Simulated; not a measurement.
**TiS: computed DOS**

```
Ti S
1.0
     3.26717    0.00000    0.00000
    -1.63359    2.82945    0.00000
     0.00000    0.00000    3.21706
Ti S
1 1
Direct
  0.66667 0.33333 0.00000
  0.00000 0.00000 0.50000
```

The conventional cell has a = 3.267 Å, b = 3.267 Å, c = 3.217 Å, α = 90.00°, β = 90.00°, γ = 120.00°. Ti (atom 1) has 6 S at 2.48 Å as nearest neighbours. Around S (atom 2) lie 6 Ti at 2.48 Å.

The cell is the one relaxed in the Materials Project (mp-1018028), not relaxed further here; entries there can be hypothetical.

All numbers below come from DFT, PBEsol, all-electron LAPW, scalar-relativistic.

Sampling and basis: a Γ-centred 13×13×11 k mesh, Fermi–Dirac smearing of 0.05 eV, basis error target 0.25 meV/atom, no spin polarisation.

(1) Which of the resolved shells contributes most within 0.3 eV of the Fermi level?

(2) Tabulate the density of states.

## Answers

(1) Ti 3d, with 92 % of all states there; S 3p follows with 1 %.

(2) States per eV and cell, averaged over 0.4 eV, from -7.8 to 1.2 eV, with energies (bin centres) from the Fermi level; empty bins are left out. The partial columns, the largest 3 alone, are projections on Löwdin-orthogonalised atomic shells (those that the program's projection atoms carry: the occupied ones and, for some elements, an empty d or f shell; other empty shells have no column), summed over atoms of an element. Weights on diffuse s and p shells depend on that basis and aren't pure angular character.
| E (eV) | total | S 3p | Ti 3d | Ti 4s |
| --- | --- | --- | --- | --- |
| -7.7 | 0.06 | 0.04 | 0.01 | 0.01 |
| -7.3 | 0.36 | 0.26 | 0.04 | 0.05 |
| -6.9 | 0.92 | 0.66 | 0.12 | 0.10 |
| -6.5 | 1.94 | 1.42 | 0.33 | 0.13 |
| -6.1 | 1.21 | 0.89 | 0.21 | 0.05 |
| -5.7 | 1.09 | 0.83 | 0.18 | 0.03 |
| -5.3 | 1.07 | 0.81 | 0.19 | 0.03 |
| -4.9 | 1.16 | 0.87 | 0.22 | 0.03 |
| -4.5 | 1.43 | 1.06 | 0.30 | 0.02 |
| -4.1 | 1.72 | 1.22 | 0.44 | 0.01 |
| -3.7 | 1.90 | 1.35 | 0.50 | 0.01 |
| -3.3 | 1.48 | 1.10 | 0.35 | 0.00 |
| -2.9 | 0.66 | 0.47 | 0.19 | 0.00 |
| -2.5 | 0.02 | 0.01 | 0.01 | 0.00 |
| -2.1 | 0.01 | 0.00 | 0.00 | 0.00 |
| -1.7 | 0.15 | 0.01 | 0.13 | 0.00 |
| -1.3 | 0.64 | 0.04 | 0.55 | 0.01 |
| -0.9 | 1.72 | 0.07 | 1.43 | 0.10 |
| -0.5 | 2.14 | 0.08 | 1.77 | 0.12 |
| -0.1 | 0.42 | 0.01 | 0.38 | 0.00 |
| 0.3 | 0.59 | 0.01 | 0.56 | 0.00 |
| 0.7 | 1.72 | 0.06 | 1.59 | 0.01 |
| 1.1 | 1.56 | 0.10 | 1.38 | 0.01 |

The run behind this (2 atoms in its input) took 27 s of wall time on one thread of Intel Xeon Platinum 8488C (Sapphire Rapids), with a peak memory of 0.5 GiB. The command was `dft run input.yaml --threads 1 --pin off --max-ram 2048MiB --backend cpu --events-out ev --progress --plain --runs-dir out`. The host was shared with other jobs. The program was a development build.
